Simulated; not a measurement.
Clean, relaxed (110) surface of TiO2, space group I4_1/amd (No. 141) (top face towards +c; atoms held fixed, by place in the list: 1, 2, 3, 4, 5, 6):

```xyz
15
Lattice="5.3562 0.0000 0.0000 -2.6781 4.7856 0.0000 0.0000 0.0000 22.3562" Properties=species:S:1:pos:R:3 pbc="T T T"
Ti    2.6781    0.0000    8.5000
O     0.0000    2.7938    8.5000
O     2.6781    1.9918    8.5000
Ti   -1.3390    2.3928    9.8390
O     4.0171    0.4010    9.8390
O    -1.3390    4.3846    9.8390
Ti    0.0000    0.0000   11.1571
O     2.6885    2.8326   11.2706
O    -0.0104    1.9530   11.2706
Ti    1.3390    2.3928   12.7609
O     1.3015    0.3227   12.5364
O     1.3765    4.4629   12.5364
Ti    2.6781    0.0000   13.6315
O     0.1027    2.9842   14.0446
O     2.5754    1.8014   14.0446
```

Theory: DFT PBE+D3(BJ), scalar-relativistic, plane waves, PAW. Settings: cutoff 420 eV, Γ-centred mesh 6×6×1 on the computed 15-atom cell, Gaussian smearing of 0.05 eV; no spin polarisation. A dipole correction removes the field between periodic images along c.

The adsorption energy is E(slab + adsorbate) − E(slab) − E(free adsorbate, spin-polarised where open-shell). With the adsorbate the cell is lengthened along c to keep the vacuum.

(1) H2S is put at the hollow (Ti-O-Ti) at (0.89, 0.79) site, one adsorbate per 25.6 Å². What structure does it relax to?

Each end is the local minimum or symmetric point that its start leads to. The slab is only 5.4 Å thick, so the energies aren't converged with thickness.

Results:

(1) E_ads = -0.92 eV. Contacts: H–O 1.60 Å, S–Ti 2.70 Å. Bonds within the adsorbate: S–H 1.44 Å, S–H 1.35 Å.

```yaml
crystal:
  lattice:
    - [5.35615, 0.00000, 0.00000]
    - [-2.67808, 4.78560, 0.00000]
    - [0.00000, 0.00000, 24.80615]
  atoms:
    - { symbol: Ti, position: [0.50000, 0.00000, 0.34266] }
    - { symbol: O, position: [0.29189, 0.58379, 0.34266] }
    - { symbol: O, position: [0.70811, 0.41621, 0.34266] }
    - { symbol: Ti, position: [0.00000, 0.50000, 0.39664] }
    - { symbol: O, position: [0.79189, 0.08379, 0.39664] }
    - { symbol: O, position: [0.20811, 0.91621, 0.39664] }
    - { symbol: Ti, position: [0.99182, 0.99649, 0.45083] }
    - { symbol: O, position: [0.79784, 0.59173, 0.45299] }
    - { symbol: O, position: [0.20378, 0.40668, 0.45443] }
    - { symbol: Ti, position: [0.49821, 0.49687, 0.51157] }
    - { symbol: O, position: [0.28869, 0.06229, 0.50337] }
    - { symbol: O, position: [0.73394, 0.92893, 0.50908] }
    - { symbol: Ti, position: [0.48719, 0.99420, 0.55235] }
    - { symbol: O, position: [0.33310, 0.60158, 0.56365] }
    - { symbol: O, position: [0.68653, 0.37437, 0.56494] }
    - { symbol: S, position: [0.08013, 0.90571, 0.62581] }
    - { symbol: H, position: [0.89545, 0.64699, 0.59912] }
    - { symbol: H, position: [0.15529, 0.77293, 0.66303] }
```

Wall times, where recorded: PBE+D3(BJ) cell relaxation (6 atoms), 28 s on 8 threads; PBE+D3(BJ) relaxation (4 runs, 3 to 18 atoms), 29 s to 8.8 min each on 1 to 4 threads. They ran on various Arm Neoverse and Intel Xeon processors (where recorded). Launch command of the longest: `dft run input.yaml --threads 4 --pin off --max-ram 10240MiB --backend cpu --events-out ev --progress --plain --runs-dir out`. The times give a sense of scale, and aren't a controlled comparison. Some hosts were shared, so the times are rough. The program was a development build.
